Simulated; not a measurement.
# MnPt (P4/mmm): notebook

Runs on MnPt. Level: PBE. Tasks: single point.

Program: an electronic-structure code. These are calculated values, not measurements. Logs are shortened: lines on timing, memory, paths and dates and some standing lists are left out, and cuts for length are marked.

## 1. The crystal as given

Symmetry: P4/mmm, No. 123, tetragonal system. The conventional cell has a = 2.830 Å, b = 2.830 Å, c = 3.660 Å, α = 90.00°, β = 90.00°, γ = 90.00°. Around Pt (site symmetry 4/mmm) lie 8 Mn at 2.71 Å and 4 Pt at 2.83 Å. Mn (site symmetry 4/mmm) has 8 Pt at 2.71 Å and 4 Mn at 2.83 Å as nearest neighbours.

## 2. Single point, PBE, collinear spin, ferromagnetic start

Contents of input.yaml:

```yaml
crystal:
  lattice:
    - [2.83, 0.0, 0.0]
    - [0.0, 2.83, 0.0]
    - [0.0, 0.0, 3.66]
  atoms:
    - { symbol: Pt, position: [0.5, 0.5, 0.5] }
    - { symbol: Mn, position: [0.0, 0.0, 0.0], spin: 4.0 }
kpoints:
  mp_grid: { grid: [9, 9, 7] }
scf:
  occupations: { method: gaussian, width: 0.02 }
hamiltonian:
  xc: pbe
  pseudopotentials: { kind: all_electron, lapw: { basis_error: 0.001 } }
magnetization:
  spin_polarized: true
output:
  forces: true
  stress: true
  eigenvalues: true
```

Potentials or basis: all-electron LAPW, scalar-relativistic.

Launch:

```
$ dft run input.yaml --threads 2 --pin off --max-ram 6144MiB --backend cpu --events-out ev --progress --plain --runs-dir out
```

Log:

```text
Warning: RAYON_NUM_THREADS=2 ignored (pool sized by the plan → 2); use --threads N
LAPW: plane waves up to 8.351 Å⁻¹, error target 1.0e-3 eV per atom; small_component_spin mean_spin; Mn in spheres of 1.315 Å, 15 of its electrons in bands, Dirac shells []; Pt in spheres of 1.397 Å, 42 of its electrons in bands, Dirac shells [] (how accurate: hamiltonian.pseudopotentials.lapw.basis_error, Limitations)
Engine: dft, aarch64-unknown-linux-gnu
Pseudopotentials: kind: all_electron
Pseudopotential: Pt, LAPW, valence charge 42, lapw/all_electron/scalar/gaussian/Pt, Koelling and Harmon's equation, gaussian nucleus
Pseudopotential: Mn, LAPW, valence charge 15, lapw/all_electron/scalar/gaussian/Mn, Koelling and Harmon's equation, gaussian nucleus
Functional definition: PBE
  parameter kappa = 0.804
  parameter beta = 0.06672455060314922
  exchange = pbe_x(kappa = kappa, mu = beta*pi^2/3)
  correlation = pbe_c(beta = beta)
Crystal: 2 atoms, lattice volume = 29.313 Å³
Basis set: ecut = 265.71886752690176 eV, 285 PW (Γ), exchange–correlation at level 2
Bands: 37, of which v1, the nominal top of the filled ones, is band 29 counted from 1 (28 counted from 0)
Symmetry: 16 space group operations
Space group: P4/mmm (ITA 123), of the structure as read, at distance tolerance 3.1e-5 Å
Magnetic group: BNS 123.339 (UNI 999), of the structure as read, at distance tolerance 3.1e-5 Å
k-points: 60 of 567
Non-local potential: Pt, projectors of the file, none
Non-local potential: Mn, projectors of the file, none
Initial density: superposition of atomic densities (chi_scale 0.1, normalization cell)
Starting moments: Σ|m| = 4 μB on 1 of 2 sites
Initial wavefunctions: plane waves of lowest kinetic energy (no species holds an atomic orbital)
Functional: x = pbe(κ = 0.804, μ = 0.2195149727645171), c = pbe(β = 0.06672455060314922)
iter 1 solved again at ethr=4.21e-3 eV; its pass at ethr=1.00e-1 eV (dr2=2.40e0 eV) is discarded
SCF iter   1: F=—  HF=-532487.076914 eV  |F-HF|=—  |Δ(HF+E_count)|=         —  Δρ=4.51e-2 (↑2.54e-2 ↓4.51e-2)  dr2=2.40e0  dr2_m=7.04e-2  M=3.393 μB ∫|m|=3.468 μB  β_m=0.30  ethr=4.21e-3  ⟨swp⟩=2.0  Hψ=28326  notcnv=0
Mixer restart at iter 1: flushing history
preconditioner: auto → Kerker (q_TF=auto, 3.048 Å⁻¹)  [metal: Δε(μ)=0.008 eV  Ē_g=10.899 eV  σ=0.020 eV  W_gap=0.23  n_scr=14 (ndim 8)  ℏωp=28.3 eV  f_vac=0.000  D(μ)=3.29/eV (n_scr^D=40)]
spin=Collinear: Kerker preconditioning applied to the charge; magnetization (m = ρ↑ − ρ↓) channel mixes plain (no charge-response kernel on spin).
iter 2 solved again at ethr=8.99e-5 eV; its pass at ethr=4.21e-3 eV (dr2=5.12e-2 eV) is discarded
SCF iter   2: F=—  HF=-532486.093217 eV  |F-HF|=—  |Δ(HF+E_count)|=   9.84e-1  Δρ=1.15e-2 (↑7.41e-3 ↓1.15e-2)  dr2=5.10e-2  dr2_m=1.44e-2  M=4.121 μB ∫|m|=4.172 μB  β_m=0.27  ethr=8.99e-5  ⟨swp⟩=2.1  Hψ=22592  notcnv=0
preconditioner: auto → none  [insulator: Δε(μ)=0.022 eV  Ē_g=11.501 eV  σ=0.020 eV  W_gap=0.53  n_scr=14 (ndim 8)  ℏωp=28.3 eV  f_vac=0.000  D(μ)=0.49/eV (n_scr^D=2)  ε∞_Penn≈7.0]
SCF iter   3: F=—  HF=-532486.050051 eV  |F-HF|=—  |Δ(HF+E_count)|=   4.32e-2  Δρ=8.46e-3 (↑4.28e-3 ↓8.46e-3)  dr2=8.97e-3  dr2_m=8.33e-3  M=4.095 μB ∫|m|=4.158 μB  β_m=0.64  ethr=8.95e-5  ⟨swp⟩=2.0  Hψ=13556  notcnv=0
SCF iter   4: F=—  HF=-532486.086961 eV  |F-HF|=—  |Δ(HF+E_count)|=         —  Δρ=6.66e-3 (↑5.80e-3 ↓6.66e-3)  dr2=7.44e-2  dr2_m=2.81e-3  M=4.187 μB ∫|m|=4.265 μB  β_m=0.70  ethr=1.57e-5  ⟨swp⟩=3.0  Hψ=14552  notcnv=0
the basis was enlarged: its passes take 2.2 MiB over the memory plan, 2 of 2 planned eigensolver slots
SCF iter   5: F=—  HF=-532486.069460 eV  |F-HF|=—  |Δ(HF+E_count)|=         —  Δρ=1.60e-3 (↑1.22e-3 ↓1.60e-3)  dr2=1.19e-3  dr2_m=4.17e-4  M=4.172 μB ∫|m|=4.271 μB  β_m=0.70  ethr=1.57e-5  ⟨swp⟩=3.0  Hψ=14050  notcnv=0
Mixer restart at iter 5: flushing history
SCF iter   6: F=—  HF=-532486.070927 eV  |F-HF|=—  |Δ(HF+E_count)|=   1.47e-3  Δρ=1.85e-3 (↑1.85e-3 ↓8.47e-4)  dr2=4.36e-3  dr2_m=9.17e-5  M=4.149 μB ∫|m|=4.252 μB  β_m=0.56  ethr=2.09e-6  ⟨swp⟩=3.0  Hψ=14330  notcnv=0
SCF iter   7: F=—  HF=-532486.068678 eV  |F-HF|=—  |Δ(HF+E_count)|=   2.25e-3  Δρ=7.63e-4 (↑4.66e-4 ↓7.63e-4)  dr2=4.43e-4  dr2_m=5.69e-5  M=4.167 μB ∫|m|=4.271 μB  β_m=0.56  ethr=2.09e-6  ⟨swp⟩=2.5  Hψ=13353  notcnv=0
SCF iter   8: F=—  HF=-532486.068568 eV  |F-HF|=—  |Δ(HF+E_count)|=   1.10e-4  Δρ=2.00e-4 (↑2.00e-4 ↓1.18e-4)  dr2=4.62e-6  dr2_m=5.93e-6  M=4.165 μB ∫|m|=4.270 μB  β_m=0.47  ethr=7.77e-7  ⟨swp⟩=2.0  Hψ=12551  notcnv=0
SCF iter   9: F=—  HF=-532486.068478 eV  |F-HF|=—  |Δ(HF+E_count)|=   9.00e-5  Δρ=9.58e-5 (↑5.30e-5 ↓9.58e-5)  dr2=2.84e-6  dr2_m=1.33e-6  M=4.161 μB ∫|m|=4.267 μB  β_m=0.44  ethr=8.11e-9  ⟨swp⟩=3.0  Hψ=13179  notcnv=0
SCF iter  10: F=—  HF=-532486.068479 eV  |F-HF|=—  |Δ(HF+E_count)|=   1.20e-6  Δρ=6.89e-5 (↑5.64e-5 ↓6.89e-5)  dr2=3.76e-7  dr2_m=1.02e-6  M=4.160 μB ∫|m|=4.267 μB  β_m=0.72  ethr=4.99e-9  ⟨swp⟩=2.0  Hψ=12551  notcnv=0
SCF iter  11: F=—  HF=-532486.068480 eV  |F-HF|=—  |Δ(HF+E_count)|=   1.14e-6  Δρ=1.14e-5 (↑1.14e-5 ↓6.38e-6)  dr2=2.38e-8  dr2_m=1.90e-8  M=4.159 μB ∫|m|=4.266 μB  β_m=0.73  ethr=6.60e-10  ⟨swp⟩=3.0  Hψ=13387  notcnv=0
SCF iter  12: F=—  HF=-532486.068480 eV  |F-HF|=—  |Δ(HF+E_count)|=   6.44e-8  Δρ=2.93e-6 (↑2.18e-6 ↓2.93e-6)  dr2=4.07e-9  dr2_m=1.42e-9  M=4.159 μB ∫|m|=4.266 μB  β_m=0.74  ethr=4.18e-11  ⟨swp⟩=2.2  Hψ=12577  notcnv=0
SCF iter  13: F=-532486.068480 eV  HF=-532486.068480 eV  |F-HF|=3.84e-9  |Δ(HF+E_count)|=    0.00e0  Δρ=1.11e-6 (↑5.61e-7 ↓1.11e-6)  dr2=1.21e-9  dr2_m=6.79e-11  M=4.159 μB ∫|m|=4.266 μB  ethr=7.14e-12  ⟨swp⟩=2.3  Hψ=12593  notcnv=0
SCF 1 converged in 13 iterations: F = -532486.068480 eV  dr2 = 1.21e-9
SCF converged after 13 iterations
Magnetization: 4.1588 μB (30.5794 up, 26.4206 down)
Absolute magnetization: 4.2660 μB (∫|ρ↑−ρ↓|)
Spin contamination: 0.1039 ħ² per cell (⟨S²⟩ above its minimum at these occupations)
Per-site moments (μB) at R_I (Å): [(0.3512004819915475, 1.3966228004304162), (3.7836258906100966, 1.3150832641815093)]
Free energy (F): -532486.068480 eV
Harris-Foulkes:  -532486.068480 eV  (|F-HF|=3.84e-9)
Internal energy: -532486.068007 eV  (E = F + TS)
E sigma→0 (E₀):  -532486.068244 eV
Entropy (-TS):   -0.000473 eV (-0.236 meV/atom)
Fermi energy:    22.369385 eV
--- Per-component energies (eV) ---
  E_band       = -3703.989821
  E_kinetic    = 600820.790617
  E_xc         = -11119.632821
  E_electrostatic = -1122187.225804  (all electrons and nuclei)
  E_smearing   = -0.000473  (= −TS)
  E_closure    = 0.000000  (closes the sum)
  E_atoms      = -532469.954151  (free atoms, spherical and without spin; not in F)
  Σ components = -532486.068480   (vs F -532486.068480, Δ=0.00e0)
  Basis errors (estimates in eV, not in F): energy 2.5e-4 per atom: plane waves 2.1e-4 (1.1e-4 summed), levels above the bands 0.0e0, relativity 4.4e-8, radial functions 4.6e-5, core shells 8.0e-8; eigenvalues (radial functions only) 4.4e-6; not estimated: angular momenta, meshes, grids; target (lapw.basis_error) 1.0e-3; muffin-tin radii Mn 1.315 Å, Pt 1.397 Å
--- Forces (eV/Å), atoms counted from 1 ---
  atom   1  Pt     0.00000000     0.00000000     0.00000000
  atom   2  Mn    -0.00000000     0.00000000     0.00000000
  max |Σ_I F_I| component: 5.50e-30 eV/Å
--- Stress (GPa, compression-positive) ---
        5.838218       0.000000       0.000000
        0.000000       5.838218       0.000000
        0.000000       0.000000       1.502791
  P = ⅓ Tr σ = 4.3931 GPa (43.931 kbar)
--- Band table (eV; the first three rows and the last of 120) ---
  k-point 0 ↑: bands = ["-280.8275", "-280.8178", "-280.8081", "-280.8081", "-280.7695", "-76.1178", "-58.6426", "-44.5679", "-44.5659", "-44.5659", "-44.5586", "-44.5312", "-44.5312", "-44.5241", "-30.3572", "-30.2767", "-30.2767", "-27.3502", "-27.3502", "-27.3278", "13.0761", "16.3321", "16.5051", "19.1016", "19.1016", "19.7416", "20.3877", "21.0263", "21.9396", "22.2820", "22.2820", "25.2869", "32.6425", "32.8308", "32.8308", "38.8437", "39.8849"]
  k-point 1 ↑: bands = ["-280.8275", "-280.8178", "-280.8081", "-280.8081", "-280.7695", "-76.1177", "-58.6426", "-44.5679", "-44.5659", "-44.5659", "-44.5587", "-44.5312", "-44.5312", "-44.5241", "-30.3570", "-30.2761", "-30.2761", "-27.3508", "-27.3508", "-27.3310", "13.3457", "16.4459", "16.6004", "19.1963", "19.1963", "19.5965", "20.4546", "20.9179", "21.8594", "22.0167", "22.0167", "24.0663", "33.4032", "33.4032", "34.1716", "38.1993", "40.4364"]
  k-point 2 ↑: bands = ["-280.8275", "-280.8178", "-280.8081", "-280.8081", "-280.7695", "-76.1177", "-58.6426", "-44.5679", "-44.5659", "-44.5659", "-44.5587", "-44.5312", "-44.5312", "-44.5241", "-30.3566", "-30.2750", "-30.2750", "-27.3520", "-27.3520", "-27.3382", "14.0881", "16.7030", "16.8534", "19.2336", "19.4786", "19.4786", "20.6268", "20.6421", "21.3867", "21.3867", "21.6423", "21.9487", "34.9250", "34.9250", "36.9124", "37.5708", "40.4827"]
  k-point 59 ↓: bands = ["-280.7810", "-280.7769", "-280.7769", "-280.7743", "-280.7476", "-75.8595", "-54.5469", "-44.5097", "-44.5039", "-44.5039", "-44.4965", "-44.4906", "-44.4848", "-44.4848", "-30.1568", "-30.1563", "-30.0334", "-23.4403", "-23.4401", "-23.3559", "17.0992", "17.9247", "17.9949", "20.1750", "21.3725", "21.4770", "21.6782", "23.0272", "24.5339", "25.3570", "28.2978", "29.9481", "29.9601", "31.1211", "31.8472", "32.1590", "33.6002"]
```

Run time: 33 s. Hardware: 2 threads of Arm Neoverse V1, shared host; peak memory 0.58 GiB.

What came out:

* Free energy: -532486.0685 eV
* Pressure: 4.4 GPa
* Band gap on the k mesh: none (metal or under the smearing width)
* Net moment: 4.16 μB per cell
* Absolute moment: 4.27 μB per cell
* Site moments: Pt +0.35; Mn +3.78 μB

Spin-orbit coupling is left out, which matters for the levels of Pt.

## 3. Single point, PBE, collinear spin, ferromagnetic start

Edit input.yaml of step 2 so:

```diff
@@ -11,3 +11,3 @@
 scf:
-  occupations: { method: gaussian, width: 0.02 }
+  occupations: { method: gaussian, width: 0.014 }
 hamiltonian:
```

Potentials or basis: all-electron LAPW, scalar-relativistic.

Launch:

```
$ dft run input.yaml --threads 2 --pin off --max-ram 6144MiB --backend cpu --events-out ev --progress --plain --runs-dir out
```

Run time: 32 s. Hardware: 2 threads of Arm Neoverse V1, shared host; peak memory 0.58 GiB.

It converged, with:

```yaml
Free_energy: -532486.0684 eV
Pressure: 4.3 GPa
Band_gap_on_the_k_mesh: none (metal or under the smearing width)
Net_moment: 4.15 μB per cell
Absolute_moment: 4.26 μB per cell
Site_moments: Pt +0.35; Mn +3.78 μB
```

Stress tensor (GPa, compression positive):
```
5.61 0.00 0.00
0.00 5.61 0.00
0.00 0.00 1.57
```

Levels at points of the mesh, in eV from the Fermi level:
Spin up:
| k point | band 27 | band 28 | band 29 | band 30 | band 31 | band 32 | band 33 | band 34 | band 35 | band 36 |
| --- | --- | --- | --- | --- | --- | --- | --- | --- | --- | --- |
| (0.00, 0.00, 0.00) | -1.98 | -1.34 | -0.43 | -0.08 | -0.08 | 2.92 | 10.28 | 10.46 | 10.46 | 16.48 |
Spin down:
```tsv
k point	band 22	band 23	band 24	band 25	band 26	band 27	band 28	band 29	band 30	band 31
(0.00, 0.00, 0.00)	-5.33	-5.29	-2.31	-2.31	-1.05	0.50	1.71	2.53	2.63	2.63
```

Spin-orbit coupling is left out, which matters for the levels of Pt.
